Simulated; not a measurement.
The system is MnPd.

```
Pd Mn
1.0
     2.87700    0.00000    0.00000
     0.00000    2.87700    0.00000
     0.00000    0.00000    3.58500
Pd Mn
1 1
Direct
  0.50000 0.50000 0.50000
  0.00000 0.00000 0.00000
```

Below is the output of the program for this cell. Logs are shortened: lines on timing, memory, paths and dates and some standing lists are left out, and cuts for length are marked.

```text
Warning: output.stress: scf.convergence.dr2_threshold = 1e-7 eV (the SCF's general default) is looser than the 2e-10 eV advised for a printed stress (1e-10 eV for each atom of the cell: 2). What an SCF threshold leaves in a stress goes as its square root, and in the free energy as the threshold itself, and one threshold admits the most on a small cell: of the crystals measured, under no hybrid functional and no lock of the moments, on runs that ended without the residual-converged pass, on stresses that held no estimate of that error, the worst erred by over 100 MPa in a component at 1e-7 eV an atom and by under 5 at 1e-10. Set scf.convergence.dr2_threshold to 2e-10 eV or tighter. The threshold is an SCF's pass mark: one that does not reach it within its budget of iterations ends unconverged, or closes short of it on a stop that the run arms, and scf.convergence.dr2_threshold's page says what that costs each kind of run
Warning: output.stress: scf.exx.energy_threshold = 1e-6 eV is looser than the 2e-8 eV advised for a stress under a hybrid functional (1e-8 eV for each atom of the cell: 2). Every SCF of the exchange loop can meet its threshold on dr2 while the loop round them stops early: no threshold on dr2 bounds what that leaves in the stress. Set scf.exx.energy_threshold to 2e-8 eV or tighter. The threshold is the loop's pass mark: a loop that does not reach it within its budget of cycles ends unconverged, and scf.exx.energy_threshold's page has the law
Warning: RAYON_NUM_THREADS=2 ignored (pool sized by the plan → 2); use --threads N
Engine: dft, aarch64-unknown-linux-gnu
Pseudopotentials: kind: paw
Pseudopotential: Pd, paw, valence charge 18, recommended cutoff 500 eV (meta_gga), Pd.paw
Pseudopotential: Mn, paw, valence charge 15, recommended cutoff 500 eV (meta_gga), Mn.paw
Functional definition: r2SCAN0
  parameter a = 0.25
  parameter k0 = 0.174
  parameter k1 = 0.065
  parameter a1 = 4.9479
  exchange = (1 - a)*r2scan_x(k0 = k0, k1 = k1, a1 = a1) + a*exact_x
  correlation = r2scan_c
Crystal: 2 atoms, lattice volume = 29.674 Å³
Basis set: ecut = 500 eV, 757 PW (Γ), exchange–correlation on 96×96×108 points (64 copies of the dense FFT grid, shifted against one another)
Bands: 23, of which v1, the nominal top of the filled ones, is band 17 counted from 1 (16 counted from 0)
Symmetry: 16 space group operations
Space group: P4/mmm (ITA 123), of the structure as read, at distance tolerance 3.1e-5 Å
Magnetic group: BNS 123.339 (UNI 999), of the structure as read, at distance tolerance 3.1e-5 Å
k-points: 18 of 100
Non-local potential: Pd, projectors of the file, l = 0: 2, l = 1: 2, l = 2: 2, l = 3: 1
Non-local potential: Mn, projectors of the file, l = 0: 3, l = 1: 2, l = 2: 3, l = 3: 1
PAW form: soft (Blöchl's): semilocal exchange-correlation on the pseudo side does not see the compensation charge
[... 107 lines left out ...]
E sigma→0 (E₀):  -10888.627415 eV
Entropy (-TS):   -0.002657 eV (-1.328 meV/atom)
Fermi energy:    16.966093 eV
--- Per-component energies (eV) ---
  E_band       = -516.081211
  E_kinetic    = 817.518540
  E_local      = -3707.009343  (includes V_loc(G=0)·N_el)
  E_nonlocal   = 469.897853
  E_hartree    = 1516.838501
  E_xc         = -208.675756
  E_vxc        = -300.232143  (∫ρ·V_xc dr)
  E_exx        = -151.536726  (= α·E_x^exact, valence–valence)
  E_paw        = -4996.533923  (= ΣΔE_a)
  E_vpaw       = -546.782247  (= ΣTr[D̂ρ^β])
  E_aug_tail   = 0.000105  (compensation charges beyond the density's cutoff)
  E_vtau       = 19.922430  (kinetic-family band-sum trace: ∫τ·v_τ [+ j·A + Jᵃ·Aᵃ] dr)
  E_ewald      = -4627.888324
  E_core_change = -1.237013  (= ΣΔE_core)
  E_smearing   = -0.002657  (= −TS)
  E_closure    = -0.000000  (closes the sum)
  Σ components = -10888.628743   (vs F -10888.628743, Δ=1.82e-12)
--- Forces (eV/Å), atoms counted from 1 ---
  atom   1  Pd     0.00000000     0.00000000     0.00000000
  atom   2  Mn    -0.00000000    -0.00000000     0.00000000
  max |Σ_I F_I| component: 3.94e-29 eV/Å
--- Stress (GPa, compression-positive) ---
        8.294044       0.000000       0.000000
        0.000000       8.294044       0.000000
        0.000000       0.000000      -2.578051
  P = ⅓ Tr σ = 4.6700 GPa (46.700 kbar)
--- Band table (eV; the first three rows and the last of 36) ---
  k-point 0 ↑: bands = ["-74.0864", "-73.1699", "-39.6842", "-39.6294", "-39.6294", "-37.9616", "-37.7969", "-37.7969", "7.5963", "9.4172", "9.6030", "11.4439", "11.4439", "12.2230", "12.3801", "13.3543", "14.7247", "14.7873", "14.7873", "22.0029", "29.1039", "29.1039", "29.5004"]
  k-point 1 ↑: bands = ["-74.0857", "-73.1709", "-39.6793", "-39.6267", "-39.6267", "-37.9777", "-37.7995", "-37.7995", "8.5375", "9.8106", "9.9292", "11.6769", "11.6769", "11.9638", "12.3370", "13.1331", "14.1977", "14.1977", "14.5911", "18.5146", "30.7319", "30.7319", "33.2239"]
  k-point 2 ↑: bands = ["-74.0842", "-73.1717", "-39.6733", "-39.6240", "-39.6240", "-37.9908", "-37.8021", "-37.8021", "9.9769", "10.4272", "10.5112", "11.2921", "12.0541", "12.0541", "12.4678", "13.1680", "13.4920", "13.4920", "14.4459", "14.4837", "33.5440", "34.5441", "34.5441"]
  k-point 17 ↓: bands = ["-73.6457", "-66.1895", "-37.4938", "-37.4924", "-37.4867", "-32.2315", "-32.2309", "-32.1317", "11.3991", "11.6817", "11.9004", "14.8178", "15.2677", "16.4156", "17.5680", "19.5435", "22.6313", "23.1679", "24.9530", "25.6855", "27.8064", "28.5338", "28.9506"]
```

Q: What input gives this log?

A: Single point with r2SCAN0, collinear spin, ferromagnetic start. The files as run (others can give the same):

input.yaml
```yaml
crystal:
  lattice:
    - [2.877, 0.0, 0.0]
    - [0.0, 2.877, 0.0]
    - [0.0, 0.0, 3.585]
  atoms:
    - { symbol: Pd, position: [0.5, 0.5, 0.5] }
    - { symbol: Mn, position: [0.0, 0.0, 0.0], spin: 4.0 }
hamiltonian:
  xc: r2scan0
  pseudopotentials: { kind: paw }
magnetization:
  spin_polarized: true
kpoints:
  mp_grid: { grid: [5, 5, 4] }
scf:
  occupations: { method: fermi_dirac, width: 0.05 }
output:
  forces: true
  stress: true
  eigenvalues: true
  write_density: true
  write_potential: true
  elf: true
  volumetric_format: npy
```

Potentials or basis: built-in PAW.
Launch:
```console
$ dft run input.yaml --threads 2 --pin off --max-ram 5632MiB --backend cpu --events-out ev --progress --plain --runs-dir out
```

Caveat: the k mesh is coarse (spacing up to 0.44 Å⁻¹), so the values aren't converged, least of all with exact exchange; the magnetic or orbital state may not be the lowest; the pressure holds a Pulay correction of +0.4 GPa for the finite cutoff; the PAW data sets come from PBE, with cores solved anew for the run's functional, which leaves a small shift of forces and pressure; the thresholds are loose for stress.

Timing: the r2SCAN0 single point behind this (2 atoms in its input) took 52 s on 2 threads of Arm Neoverse V1, with a peak memory of 0.95 GiB. The host was shared, and the program was a development build.
